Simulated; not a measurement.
A run of the program:

File input.yaml:

```yaml
crystal:
  lattice:
    - [11.2, 0.0, 0.0]
    - [0.0, 3.987, 0.0]
    - [0.0, 0.0, 4.334]
  atoms:
    - { symbol: Sn, position: [0.8806, 0.75, 0.8802] }
    - { symbol: Sn, position: [0.6194, 0.25, 0.3802] }
    - { symbol: Sn, position: [0.3806, 0.75, 0.6198] }
    - { symbol: Sn, position: [0.1194, 0.25, 0.1198] }
    - { symbol: S, position: [0.1492, 0.75, 0.5207] }
    - { symbol: S, position: [0.3508, 0.25, 0.0207] }
    - { symbol: S, position: [0.6492, 0.75, 0.9793] }
    - { symbol: S, position: [0.8508, 0.25, 0.4793] }
hamiltonian:
  xc: blyp
  pseudopotentials: { kind: paw }
  dispersion: d4
kpoints:
  mp_grid: { grid: [3, 7, 6] }
scf:
  occupations: { method: fermi_dirac, width: 0.05 }
output:
  forces: true
  stress: true
relax:
  f_tol: 0.01
  max_steps: 40
  cell: { stress_tol: 0.05 }
```

Potentials or basis: built-in PAW.

Launch:

```sh
$ dft run input.yaml --threads 4 --pin off --max-ram 11264MiB --backend cpu --events-out ev --progress --plain --runs-dir out
```

Hardware: 4 threads of Intel(R) Xeon(R) Platinum 8488C (Sapphire Rapids), on a shared host.

Question: Estimate the wall time of this run.

Answer: Run time: 35 s on 4 threads of Intel(R) Xeon(R) Platinum 8488C (Sapphire Rapids) (shared host), peak memory 0.85 GiB. Counts: scf iterations 55, plane waves 4073, k points 32, bands 48, ion steps 10.
